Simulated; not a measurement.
# TiAu (P-6m2): notebook

The runs below take TiAu through relaxation of cell and atoms, with LDA, PBE, PBEsol, RPBE, revPBE.

Everything below comes from runs of the program. Logs are shortened: lines on timing, memory, paths and dates and some standing lists are left out, and cuts for length are marked.

## (1) The structure

The structure is hexagonal, space group P-6m2 (No. 187). The conventional cell has a = 2.986 Å, b = 2.986 Å, c = 4.554 Å, α = 90.00°, β = 90.00°, γ = 120.00°. Au (site symmetry -6m2) has 6 Ti at 2.86 Å and 6 Au at 2.99 Å as nearest neighbours. Around Ti (site symmetry -6m2) lie 6 Au at 2.86 Å and 6 Ti at 2.99 Å.

Measurements of this composition are mostly on another form, of space group No. 51.

## (2) Relaxation of cell and atoms, LDA

Input file input.yaml:

```yaml
crystal:
  lattice:
    - [2.9864759274, 0.0, 0.0]
    - [-1.4932379637, 2.5863640209, 0.0]
    - [0.0, 0.0, 4.554018]
  atoms:
    - { symbol: Au, position: [0.3333333333, 0.6666666667, 0.5] }
    - { symbol: Ti, position: [0.0, 0.0, 0.0] }
hamiltonian:
  xc: lda
  pseudopotentials: { kind: paw }
kpoints:
  mp_grid: { grid: [10, 10, 6] }
scf:
  occupations: { method: fermi_dirac, width: 0.05 }
output:
  forces: true
  stress: true
  eigenvalues: true
relax:
  f_tol: 0.01
  max_steps: 40
  cell: { stress_tol: 0.05 }
```

Potentials or basis: built-in PAW.

Started as:

```console
> dft run input.yaml --threads 2 --pin off --max-ram 5632MiB --backend cpu --events-out ev --progress --plain --runs-dir out
```

The program printed:

```text
Warning: RAYON_NUM_THREADS=2 ignored (pool sized by the plan → 2); use --threads N
Engine: dft, aarch64-unknown-linux-gnu
Pseudopotentials: kind: paw
Pseudopotential: Au, paw, valence charge 19, recommended cutoff 420 eV (normal), Au.paw
Pseudopotential: Ti, paw, valence charge 12, recommended cutoff 420 eV (normal), Ti.paw
Functional definition: SPW92
  exchange = slater_x
  correlation = pw_c
Crystal: 2 atoms, lattice volume = 35.176 Å³
Basis set: ecut = 420 eV, 675 PW (Γ)
Bands: 20, of which v1, the nominal top of the filled ones, is band 16 counted from 1 (15 counted from 0)
Symmetry: 12 space group operations
Space group: P-6m2 (ITA 187), of the structure as read, at distance tolerance 3.3e-5 Å
k-points: 56 of 600 (time reversal used)
Non-local potential: Au, projectors of the file, l = 0: 3, l = 1: 2, l = 2: 2, l = 3: 1
Non-local potential: Ti, projectors of the file, l = 0: 3, l = 1: 2, l = 2: 3, l = 3: 1
PAW form: soft (Blöchl's): semilocal exchange-correlation on the pseudo side does not see the compensation charge
PAW frozen core: Au, regenerated for the run's functional, and the local potential with it (the file was generated under x = pbe(κ = 0.804, μ = 0.2195149727645171), c = pbe(β = 0.06672455060314922))
PAW frozen core: Ti, regenerated for the run's functional, and the local potential with it (the file was generated under x = pbe(κ = 0.804, μ = 0.2195149727645171), c = pbe(β = 0.06672455060314922))
PAW one-centre angular grid: Au, 590 points (default); XC on 64 Gauss nodes
PAW one-centre angular grid: Ti, 590 points (default); XC on 64 Gauss nodes
Initial density: superposition of atomic densities (neutral atoms: chi_scale 0, normalization atom), corrected by the library's trained network
Initial wavefunctions: pseudopotential atomic-orbital guess
Functional: x = slater, c = lda
SCF iter   1: F=—  HF=-15315.557118 eV  |F-HF|=—  |Δ(HF+E_count)|=         —  Δρ=9.04e-3  dr2=2.58e-2  ethr=1.77e-3  ⟨swp⟩=4.1  Hψ=4288  notcnv=0
preconditioner: auto → none  [metal: Δε(μ)=0.008 eV  Ē_g=5.911 eV  σ=0.050 eV  W_gap=0.04  n_scr=8 (ndim 8)  ℏωp=24.2 eV  f_vac=0.000  D(μ)=3.36/eV (n_scr^D=36)  sad-step TF]
SCF iter   2: F=—  HF=-15315.555641 eV  |F-HF|=—  |Δ(HF+E_count)|=   1.48e-3  Δρ=5.76e-3  dr2=1.62e-2  ethr=8.33e-5  ⟨swp⟩=1.0  Hψ=1569  notcnv=0
SCF iter   3: F=—  HF=-15315.553096 eV  |F-HF|=—  |Δ(HF+E_count)|=   2.54e-3  Δρ=1.02e-3  dr2=3.38e-4  ethr=5.23e-5  ⟨swp⟩=2.0  Hψ=1474  notcnv=0
SCF iter   4: F=—  HF=-15315.553018 eV  |F-HF|=—  |Δ(HF+E_count)|=   7.82e-5  Δρ=3.15e-4  dr2=4.01e-5  ethr=1.09e-6  ⟨swp⟩=2.9  Hψ=2067  notcnv=0
SCF iter   5: F=—  HF=-15315.553013 eV  |F-HF|=—  |Δ(HF+E_count)|=   4.79e-6  Δρ=6.05e-5  dr2=9.44e-7  ethr=1.29e-7  ⟨swp⟩=2.2  Hψ=1539  notcnv=0
SCF iter   6: F=-15315.553013 eV  HF=-15315.553013 eV  |F-HF|=1.73e-8  |Δ(HF+E_count)|=   1.11e-7  Δρ=1.15e-5  dr2=3.07e-8  ethr=3.23e-10  ⟨swp⟩=6.0  Hψ=4847  notcnv=0
SCF 1 converged in 6 iterations: F = -15315.553013 eV  dr2 = 3.07e-8
relax step   1: F+E_penalty+E_count = -15315.55301325 eV  Δ(F+E_penalty+E_count) = +0.000e0 eV  max|allowed force component| = 2.776e-17 eV/Å  Δτ_max = 0.0000 Å  P = -11.363 GPa  Ω = 35.176 Å³  (6 SCF iters, dr2 threshold 1.00e-7 eV, accepted)
Crystal: 2 atoms, lattice volume = 30.378 Å³
Basis set: ecut = 420 eV, 591 PW (Γ)
Initial density: handed on by an earlier stage of this run
Initial wavefunctions: those handed on with the density
SCF iter   1: F=—  HF=-15316.043793 eV  |F-HF|=—  |Δ(HF+E_count)|=         —  Δρ=6.82e-2  dr2=3.64e0  ethr=3.10e-3  ⟨swp⟩=4.4  Hψ=4313  notcnv=0
preconditioner: auto → none  [metal: Δε(μ)=0.017 eV  Ē_g=6.059 eV  σ=0.050 eV  W_gap=0.08  n_scr=8 (ndim 8)  ℏωp=26.1 eV  f_vac=0.000  D(μ)=3.48/eV (n_scr^D=42)]
SCF iter   2: F=—  HF=-15315.704698 eV  |F-HF|=—  |Δ(HF+E_count)|=   3.39e-1  Δρ=3.19e-2  dr2=6.61e-1  ethr=3.10e-3  ⟨swp⟩=2.0  Hψ=1743  notcnv=0
SCF iter   3: F=—  HF=-15315.614129 eV  |F-HF|=—  |Δ(HF+E_count)|=   9.06e-2  Δρ=9.62e-3  dr2=7.36e-2  ethr=2.13e-3  ⟨swp⟩=2.0  Hψ=1454  notcnv=0
SCF iter   4: F=—  HF=-15315.603583 eV  |F-HF|=—  |Δ(HF+E_count)|=   1.05e-2  Δρ=1.99e-3  dr2=1.72e-3  ethr=2.37e-4  ⟨swp⟩=1.8  Hψ=1625  notcnv=0
SCF iter   5: F=—  HF=-15315.603393 eV  |F-HF|=—  |Δ(HF+E_count)|=   1.90e-4  Δρ=6.74e-4  dr2=2.12e-4  ethr=5.54e-6  ⟨swp⟩=2.0  Hψ=1548  notcnv=0
[... 86 lines left out ...]
iter 4 did not close the SCF: its close was put off for the readings that it lacked (scf_convergence_deferred on its scf_iter line)
SCF iter   4: F=-15315.674749 eV  HF=-15315.674749 eV  |F-HF|=1.09e-9  |Δ(HF+E_count)|=   1.75e-8  Δρ=3.32e-6  dr2=2.02e-9  ethr=3.49e-10  ⟨swp⟩=2.1  Hψ=1435  notcnv=0
iter 5 did not close the SCF: its close was put off for the readings that it lacked (scf_convergence_deferred on its scf_iter line)
SCF iter   5: F=-15315.674749 eV  HF=-15315.674749 eV  |F-HF|=2.73e-11  |Δ(HF+E_count)|=  5.31e-10  Δρ=5.17e-7  dr2=5.80e-11  ethr=6.52e-12  ⟨swp⟩=2.0  Hψ=2000  notcnv=0
SCF iter   6: F=-15315.674749 eV  HF=-15315.674749 eV  |F-HF|=0.00e0  |Δ(HF+E_count)|=  1.09e-11  Δρ=1.04e-7  dr2=1.53e-12  ethr=1.00e-12  ⟨swp⟩=2.0  Hψ=2786  notcnv=0
SCF 9 converged in 6 iterations: F = -15315.674749 eV  dr2 = 1.53e-12
relax step   9: F+E_penalty+E_count = -15315.67474874 eV  Δ(F+E_penalty+E_count) = -4.583e-6 eV  max|allowed force component| = 1.850e-17 eV/Å  Δτ_max = 0.0000 Å  P = +0.002 GPa  Ω = 31.974 Å³  energy of the carried Pulay correction = +2.885e-6 eV  (6 SCF iters, dr2 threshold 6.50e-9 eV, accepted)
iter 1 solved again at ethr=2.35e-9 eV; its pass at ethr=3.10e-3 eV (dr2=7.29e-7 eV) is discarded
SCF iter   1: F=—  HF=-15315.674746 eV  |F-HF|=—  |Δ(HF+E_count)|=         —  Δρ=7.19e-7  dr2=4.20e-11  ethr=2.35e-9  ⟨swp⟩=3.9  Hψ=7987  notcnv=0
preconditioner: auto → none  [metal: Δε(μ)=0.076 eV  Ē_g=6.491 eV  σ=0.050 eV  W_gap=0.34  n_scr=8 (ndim 8)  ℏωp=25.4 eV  f_vac=0.000  D(μ)=2.95/eV (n_scr^D=34)]
SCF iter   2: F=—  HF=-15315.674746 eV  |F-HF|=—  |Δ(HF+E_count)|=   1.12e-9  Δρ=3.70e-7  dr2=2.01e-11  ethr=1.00e-12  ⟨swp⟩=2.8  Hψ=2231  notcnv=0
iter 3 did not close the SCF: its close was put off for the readings that it lacked (scf_convergence_deferred on its scf_iter line)
SCF iter   3: F=-15315.674746 eV  HF=-15315.674746 eV  |F-HF|=3.64e-12  |Δ(HF+E_count)|=  3.64e-12  Δρ=1.52e-7  dr2=8.71e-13  ethr=1.00e-12  ⟨swp⟩=1.0  Hψ=1120  notcnv=0
iter 4 did not close the SCF: its close was put off for the readings that it lacked (scf_convergence_deferred on its scf_iter line)
SCF iter   4: F=-15315.674746 eV  HF=-15315.674746 eV  |F-HF|=0.00e0  |Δ(HF+E_count)|=    0.00e0  Δρ=4.33e-8  dr2=1.26e-13  ethr=1.00e-12  ⟨swp⟩=1.0  Hψ=1120  notcnv=0
iter 5 did not close the SCF: its close was put off for the readings that it lacked (scf_convergence_deferred on its scf_iter line)
SCF iter   5: F=-15315.674746 eV  HF=-15315.674746 eV  |F-HF|=5.46e-12  |Δ(HF+E_count)|=  1.82e-12  Δρ=1.35e-8  dr2=8.20e-14  ethr=1.00e-12  ⟨swp⟩=1.0  Hψ=1120  notcnv=0
iter 6 did not close the SCF: its close was put off for the readings that it lacked (scf_convergence_deferred on its scf_iter line)
SCF iter   6: F=-15315.674746 eV  HF=-15315.674746 eV  |F-HF|=1.82e-12  |Δ(HF+E_count)|=    0.00e0  Δρ=5.20e-9  dr2=1.46e-14  ethr=1.00e-12  ⟨swp⟩=1.0  Hψ=1120  notcnv=0
SCF iter   7: F=-15315.674746 eV  HF=-15315.674746 eV  |F-HF|=3.64e-12  |Δ(HF+E_count)|=  1.82e-12  Δρ=1.03e-9  dr2=4.58e-16  ethr=1.00e-12  ⟨swp⟩=2.0  Hψ=2852  notcnv=0
SCF 10 converged in 7 iterations: F = -15315.674746 eV  dr2 = 4.58e-16
relax step  10: F+E_penalty+E_count = -15315.67474572 eV  Δ(F+E_penalty+E_count) = +3.012e-6 eV  max|allowed force component| = 1.388e-17 eV/Å  Δτ_max = 0.0000 Å  P = +0.002 GPa  Ω = 31.974 Å³  stress off target by 1.68e-3 GPa  SCF on the basis re-selected at this cell (its energy is not comparable with the rows above)  (7 SCF iters)
basis re-selected at this cell: Δ(F+E_penalty+E_count) = +3.012e-6 eV, ΔP = -0.000 GPa vs the last step (what re-selecting the basis moved, of the pressure what is left beyond the Pulay correction that the steps carried, after the strain that the cell walked since its last selection, with what the two solves' SCF thresholds leave and, on support functions, any second-order correction that the steps lacked; it is no measure of the basis error at this ecutwfc). This SCF's stress stands 1.68e-3 GPa from its target on what of the cell is left free (relax.cell.stress_tol is 5.00e-2 GPa) and its largest allowed force component is 1.39e-17 eV/Å (relax.f_tol is 1.00e-2 eV/Å): within both
SCF converged after 7 iterations
Free energy (F): -15315.674746 eV
Harris-Foulkes:  -15315.674746 eV  (|F-HF|=3.64e-12)
Internal energy: -15315.650499 eV  (E = F + TS)
E sigma→0 (E₀):  -15315.662622 eV
Entropy (-TS):   -0.024247 eV (-12.123 meV/atom)
Fermi energy:    18.416033 eV
--- Per-component energies (eV) ---
  E_band       = -358.500994
  E_kinetic    = 879.668377
  E_local      = -2597.127670  (includes V_loc(G=0)·N_el)
  E_nonlocal   = 91.362505
  E_hartree    = 1102.088670
  E_xc         = -325.291138
  E_vxc        = -399.167840  (∫ρ·V_xc dr)
  E_paw        = -10421.400160  (= ΣΔE_a)
  E_vpaw       = -537.415147  (= ΣTr[D̂ρ^β])
  E_aug_tail   = 0.001441  (compensation charges beyond the density's cutoff)
  E_ewald      = -4045.801192
  E_core_change = 0.848668  (= ΣΔE_core)
  E_smearing   = -0.024247  (= −TS)
  E_closure    = 0.000000  (closes the sum)
  Σ components = -15315.674746   (vs F -15315.674746, Δ=0.00e0)
--- Forces (eV/Å), atoms counted from 1 ---
  atom   1  Au     0.00000000     0.00000000     0.00000000
  atom   2  Ti     0.00000000     0.00000000     0.00000000
  max |Σ_I F_I| component: 1.02e-16 eV/Å
--- Stress (GPa, compression-positive) ---
        0.001680       0.000000       0.000000
        0.000000       0.001680       0.000000
        0.000000       0.000000       0.001592
  P = ⅓ Tr σ = 0.0017 GPa (0.017 kbar)
--- Band table (eV; the first three rows and the last of 56) ---
  k-point 0: bands = ["-87.9776", "-39.3582", "-39.1456", "-39.1456", "-37.7298", "-14.3855", "-13.9164", "-13.9164", "9.0192", "11.8207", "13.3154", "13.3154", "14.6789", "14.6789", "17.1916", "18.1168", "19.3823", "19.3823", "21.0682", "21.0682"]
  k-point 1: bands = ["-87.9776", "-39.3601", "-39.1455", "-39.1455", "-37.7273", "-14.3902", "-13.9165", "-13.9165", "9.1820", "11.9447", "13.3029", "13.3029", "14.6725", "14.6725", "16.3513", "18.1224", "19.4333", "19.4333", "21.0729", "21.0729"]
  k-point 2: bands = ["-87.9776", "-39.3641", "-39.1455", "-39.1455", "-37.7224", "-14.3996", "-13.9166", "-13.9166", "9.5362", "12.3829", "13.2795", "13.2795", "14.6567", "14.6567", "14.7736", "18.0510", "19.5526", "19.5526", "21.0638", "21.0638"]
  k-point 55: bands = ["-87.9668", "-39.3315", "-39.3015", "-39.2646", "-37.6065", "-14.4207", "-14.2978", "-14.2757", "12.4368", "12.8110", "13.0631", "13.3462", "13.4688", "17.8321", "18.0063", "18.5079", "18.8266", "20.9195", "22.4662", "24.5633"]
--- Relaxed structure (8 steps of the walk, 8 accepted, 2 SCFs on fresh bases) ---
  F+E_penalty+E_count = -15315.67474572 eV   max|allowed force component| = 1.388e-17 eV/Å   (the final SCF, on the basis selected at the relaxed cell)
  cell:  # Å, volume = 31.9739 Å³
    - [2.844347363766701, 0.0, 0.0]
    - [-1.4221736818833506, 2.4632770742092607, 0.0]
    - [0.0, 0.0, 4.563522737585443]
  atoms:
    - { symbol: Au, position: [0.33333333333333337, 0.6666666666666667, 0.5] }
    - { symbol: Ti, position: [0.0, -2.7755575615628914e-17, 0.0] }
```

Wall time 22 s (2 threads of Arm Neoverse V1, shared host); peak memory 0.35 GiB.

Results:

* Free energy: -15315.6747 eV
* Relaxed volume: 15.99 Å³/atom
* Relaxed cell: a = 2.844 Å, b = 2.844 Å, c = 4.564 Å, α = 90.00°, β = 90.00°, γ = 120.00°
* Space group after relaxing (to 0.05 Å): P-6m2 (No. 187)
* Energy gained by relaxing: 60.9 meV/atom
* Ionic steps: 10
* Pressure after relaxing: 0.0 GPa
* Band gap on the k mesh: none (metal or under the smearing width)

Step by step:
| step | energy change (eV) | largest force (eV/Å) | volume (Å³) |
| --- | --- | --- | --- |
| 1 | 0.0000 | 0.0000 | 35.18 |
| 2 | -0.0503 | 0.0000 | 30.38 |
| 3 | -0.1144 | 0.0000 | 32.51 |
| 4 | -0.1180 | 0.0000 | 32.21 |
| 5 | -0.1215 | 0.0000 | 31.86 |
| 6 | -0.1222 | 0.0000 | 31.95 |
| 7 | -0.1224 | 0.0000 | 31.98 |
| 8 | -0.1217 | 0.0000 | 31.98 |
| 9 | -0.1217 | 0.0000 | 31.97 |
| 10 | -0.1217 | 0.0000 | 31.97 |

Final structure:
```xyz
2
Lattice="2.8443 0.0000 0.0000 -1.4222 2.4633 0.0000 0.0000 0.0000 4.5635" Properties=species:S:1:pos:R:3 pbc="T T T"
Au    0.0000    1.6422    2.2818
Ti    0.0000    0.0000    0.0000
```

Caveat: the plane-wave basis is chosen anew once the cell has moved, so the energies of steps on either side of that aren't comparable; the PAW data sets come from PBE, with cores solved anew for the run's functional, which leaves a small shift of forces and pressure.

## (3) Relaxation of cell and atoms, PBE

input.yaml: that of step 2 with these lines changed.

```diff
@@ -9,3 +9,3 @@
 hamiltonian:
-  xc: lda
+  xc: pbe
   pseudopotentials: { kind: paw }
```

Potentials or basis: built-in PAW.

Started as:

```console
> dft run input.yaml --threads 2 --pin off --max-ram 5632MiB --backend cpu --events-out ev --progress --plain --runs-dir out
```

Wall time 12 s (2 threads of Arm Neoverse V1, shared host); peak memory 0.36 GiB.

Results (log left out):

- Free energy: -15649.3179 eV
- Relaxed volume: 17.43 Å³/atom
- Relaxed cell: a = 2.977 Å, b = 2.977 Å, c = 4.543 Å, α = 90.00°, β = 90.00°, γ = 120.00°
- Space group after relaxing (to 0.05 Å): P-6m2 (No. 187)
- Energy gained by relaxing: 0.6 meV/atom
- Ionic steps: 4
- Pressure after relaxing: 0.0 GPa
- Band gap on the k mesh: none (metal or under the smearing width)

The path:
| step | energy change (eV) | largest force (eV/Å) | volume (Å³) |
| --- | --- | --- | --- |
| 1 | 0.0000 | 0.0000 | 35.18 |
| 2 | -0.0012 | 0.0000 | 34.87 |
| 3 | -0.0012 | 0.0000 | 34.85 |
| 4 | -0.0011 | 0.0000 | 34.85 |

Final structure:
```
CELL_PARAMETERS angstrom
2.97657 0.00000 0.00000
-1.48828 2.57778 0.00000
0.00000 0.00000 4.54254
ATOMIC_POSITIONS crystal
Au 0.33333 0.66667 0.50000
Ti 0.00000 0.00000 0.00000
```

Levels at points of the mesh, in eV from the Fermi level:
| k point | band 13 | band 14 | band 15 | band 16 | band 17 | band 18 |
| --- | --- | --- | --- | --- | --- | --- |
| (0.00, 0.00, 0.00) | -3.77 | -3.77 | -0.94 | 0.09 | 0.82 | 0.82 |
| (0.00, 0.00, -0.50) | -4.73 | -3.81 | -3.81 | -0.14 | 1.09 | 1.09 |
| (0.00, -0.50, 0.00) | -2.59 | -2.23 | -0.68 | -0.43 | 0.66 | 2.23 |
| (0.00, -0.50, -0.50) | -2.60 | -1.51 | -1.22 | 0.53 | 0.81 | 1.36 |

Caveat: the plane-wave basis is chosen anew once the cell has moved, so the energies of steps on either side of that aren't comparable. Spin-orbit coupling is left out, which matters for the levels of Au.

## (4) Relaxation of cell and atoms, PBEsol

input.yaml: that of step 3 with these lines changed.

```diff
@@ -9,3 +9,3 @@
 hamiltonian:
-  xc: pbe
+  xc: pbesol
   pseudopotentials: { kind: paw }
```

Started as:

```console
> dft run input.yaml --threads 2 --pin off --max-ram 5632MiB --backend cpu --events-out ev --progress --plain --runs-dir out
```

Run time: 16 s. Hardware: 2 threads of Arm Neoverse V1, shared host; peak memory 0.36 GiB.

Results (log left out):

- Free energy: -15481.3679 eV
- Relaxed volume: 16.52 Å³/atom
- Relaxed cell: a = 2.889 Å, b = 2.889 Å, c = 4.572 Å, α = 90.00°, β = 90.00°, γ = 120.00°
- Space group after relaxing (to 0.05 Å): P-6m2 (No. 187)
- Energy gained by relaxing: 25.5 meV/atom
- Ionic steps: 6
- Pressure after relaxing: 0.0 GPa
- Band gap on the k mesh: none (metal or under the smearing width)

The path:
| step | energy change (eV) | largest force (eV/Å) | volume (Å³) |
| --- | --- | --- | --- |
| 1 | 0.0000 | 0.0000 | 35.18 |
| 2 | -0.0478 | 0.0000 | 33.44 |
| 3 | -0.0501 | 0.0000 | 33.06 |
| 4 | -0.0508 | 0.0000 | 33.02 |
| 5 | -0.0513 | 0.0000 | 33.04 |
| 6 | -0.0509 | 0.0000 | 33.04 |

Final structure:
```
CELL_PARAMETERS angstrom
2.88860 0.00000 0.00000
-1.44430 2.50160 0.00000
0.00000 0.00000 4.57216
ATOMIC_POSITIONS crystal
Au 0.33333 0.66667 0.50000
Ti 0.00000 0.00000 0.00000
```

Levels at points of the mesh, in eV from the Fermi level:
```tsv
k point	band 14	band 15	band 16	band 17	band 18	band 19
(0.00, 0.00, 0.00)	-3.71	-1.13	-0.24	0.94	0.94	2.53
(0.00, 0.00, -0.50)	-3.74	-3.74	-0.31	1.18	1.18	2.51
(0.00, -0.50, 0.00)	-2.29	-0.80	-0.48	1.06	2.48	3.57
(0.00, -0.50, -0.50)	-1.63	-1.20	0.75	0.95	1.63	2.92
```

Caveat: the plane-wave basis is chosen anew once the cell has moved, so the energies of steps on either side of that aren't comparable; the PAW data sets come from PBE, with cores solved anew for the run's functional, which leaves a small shift of forces and pressure. Spin-orbit coupling is left out, which matters for the levels of Au.

(Continued in part 2 of 2.)
